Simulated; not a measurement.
## What DFT gives for LiZnPS4

```yaml
crystal:
  lattice:
    - [0.00000, 5.80011, 0.00000]
    - [5.80011, 0.00000, 0.00000]
    - [2.90005, 2.90005, -4.50524]
  atoms:
    - { symbol: P, position: [0.75000, 0.25000, 0.50000] }
    - { symbol: Li, position: [0.50000, 0.50000, 0.00000] }
    - { symbol: S, position: [0.41200, 0.92230, 0.73040] }
    - { symbol: S, position: [0.07770, 0.14240, 0.26960] }
    - { symbol: S, position: [0.85760, 0.34730, 0.73040] }
    - { symbol: S, position: [0.65270, 0.58800, 0.26960] }
    - { symbol: Zn, position: [0.00000, 0.00000, 0.00000] }
```

Level: PBE, no spin polarisation; 420 eV; 6×6×6 Γ-centred mesh; fermi-dirac occupations (width 0.1 eV); the program, fixed geometry.

**Question.** What is the character of the valence top and the conduction bottom?

**Answer.** Within 0.7 eV of the edges, the states project mainly on S p (95 %) below the gap and on S p (52 %) and P s (27 %) above it.

**Question.** What is the formation energy?

**Answer.** -0.67 eV an atom against the elements' usual phases (free molecules for gases, crystals otherwise, with no correction for O₂ or N₂), so it is bound against them; other compounds may still compete. Relaxing would lower it.

**Question.** Which atom feels the largest force, and which way?

**Answer.** The largest is on S4 (and as large on other atoms): 0.07 eV/Å, components (-0.04, -0.06, 0.02). It makes 91° with the line to a nearest neighbour, P1 at 2.07 Å.

**Question.** What is the band gap?

**Answer.** The gap is 2.65 eV, indirect (the least direct gap found is 3.02 eV).

**Question.** How is the charge shared?

**Answer.** Bader charges in e: Li +0.87, Zn +0.90, P +1.31, S -0.77. In the mean P gives up most and S takes most.

Origin: a database entry at a rescaled volume.

Cost: the run behind this (7 atoms in its input) took 68 s of wall time on one thread (processor not recorded). The program was a development build.
